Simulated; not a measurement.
Runs of the program on WSeS. The cell holds a slab with vacuum, 6 atoms: a = 3.248 Å, b = 3.248 Å, c = 22.773 Å, α = 90.00°, β = 90.00°, γ = 120.00°.

```tsv
cell	target pressure (GPa)	gap on the mesh (eV)
relaxed to 2 GPa	2	0.89
relaxed to 5 GPa	5	(b)
relaxed to 30 GPa	30	none
relaxed to 20 GPa	20	(a)
relaxed to 10 GPa	10	0.60
```

Alike in all rows: task relaxation of cell and atoms; level PBEsol; potentials or basis built-in PAW; no spin polarisation; k mesh 9 × 9 × 2; cutoff (eV) 420; smearing fermi-dirac 0.05 eV.

**Question.** Estimate the missing entries.

**Answer.** (a) 0.34; (b) 0.78.

Caveats: the plane-wave basis is chosen anew once the cell has moved, so the energies of steps on either side of that aren't comparable; the PAW data sets come from PBE, with cores solved anew for the run's functional, which leaves a small shift of forces and pressure; without dispersion, layers of such crystals drift apart on relaxing, which shifts levels and gaps; volumes and pressures include the vacuum; odd divisions of the mesh miss points on the zone boundary, where band edges often lie, so the gap on the mesh can be too wide (some runs); spin-orbit coupling is left out, which moves the levels of the heavy elements (some runs).

A k mesh can miss the band edges, and the runs leave out spin-orbit coupling on Se, W.

A gap of «none» marks a metal or a gap under the smearing width.

Time and hardware: 5 timed runs behind this (PBEsol cell relaxation; inputs of 6 atoms) took 79 to 91 s of wall time each (median 87 s), on 2 threads of AMD EPYC 9R45 (Zen 5). Launch command: `dft run input.yaml --threads 2 --pin off --max-ram 5632MiB --backend cpu --events-out ev --progress --plain --runs-dir out`. The hosts were shared, and the program was a development build.
